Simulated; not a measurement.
# LiH with an H vacancy: Gradients around a point defect

Defect: an H vacancy, cell charge +1, 53 atoms; a supercell of LiH (rock salt type, Fm-3m) built from a computed structure from the Materials Project (it need not be an observed phase), with the ions relaxed around the defect (PBE).

Space group Fm-3m (No. 225); a = 12.0517 Å.

```
site  Wyckoff  site symmetry       x       y       z
 Li1      32f            .3m  0.3334  0.8334  0.8334
 Li2      24e           4m.m  0.5000  0.0000  0.8178
 Li6      48h           m.m2  0.8333  0.1667  0.0000
Li27       4a           m-3m  0.0000  0.5000  0.5000
 H28      48i           m.m2  0.6635  0.1635  0.0000
 H31      32f            .3m  0.8335  0.1665  0.1665
 H41      24e           4m.m  0.0000  0.5000  0.3350
```

One atom of each set is listed; the run and its k-mesh use a cell of 53 atoms with edges of 8.52, 8.52, 8.52 Å.

The vacancy sits at fractional position (0.5000, 0.0000, 0.0000).

Level of theory: DFT, PBE, plane waves and PAW, scalar-relativistic, 420 eV cutoff, Γ-centred 3×3×3 k-points, Fermi–Dirac smearing 0.01 eV, cell charge +1.

Conventions: |V_zz| ≥ |V_yy| ≥ |V_xx|, η = (V_xx − V_yy)/V_zz, C_Q = eQV_zz/h.

Moments used: Q(7Li) = -40.10 mb; Q(2H) = 2.858 mb.

Problem. What gradients do the nuclei at and around the defect feel?

Solution. The run is not spin-polarised.

| site | atoms alike | distance (Å) | to the next image (Å) | V_zz (10²¹ V/m²) | η | C_Q (MHz) |
| --- | --- | --- | --- | --- | --- | --- |
| Li2 | 6 | 2.20 | 7.14 | 0.11 | 0.00 | -0.111 |
| H28 | 12 | 2.79 | 5.74 | 0.038 | 0.91 | 0.003 |
| Li1 | 8 | 3.48 | 6.03 | -0.012 | 0.00 | 0.011 |
| H41 | 6 | 4.04 | 6.35 | 0.099 | 0.00 | 0.007 |
| Li6 | 12 | 4.49 | 4.49 | -0.032 | 0.12 | 0.031 |
| H31 | 8 | 4.92 | 4.92 | <0.005 | – | ≈0 |
| Li27 | 1 | 6.03 | 6.03 | 0.00 | – | 0 |

In the pure host every site is cubic and has no gradient, so all of these come from the defect and its images; values under about 0.05 can also be noise of the relaxation.

The defect repeats with the cell of 53 atoms, so it feels its images. Li6, H31 and Li27 lie about as near to a second image as to the first, so V_zz and η there (zeros too) aren't those beside a lone defect. A uniform background compensates the cell's charge. With these PAW files V_zz is typically within 2 to 3 % of all-electron values, but misses above 10 % occur on Li.

A run of the calculation behind this (53 atoms in its input) took 43 s on one thread of Arm Neoverse V1. Launch command: `dft run input.yaml --threads 1 --pin off --max-ram 2560MiB --backend cpu --events-out ev --progress --plain --runs-dir out`. The machine was shared, so the time is rough. The program was a development build.
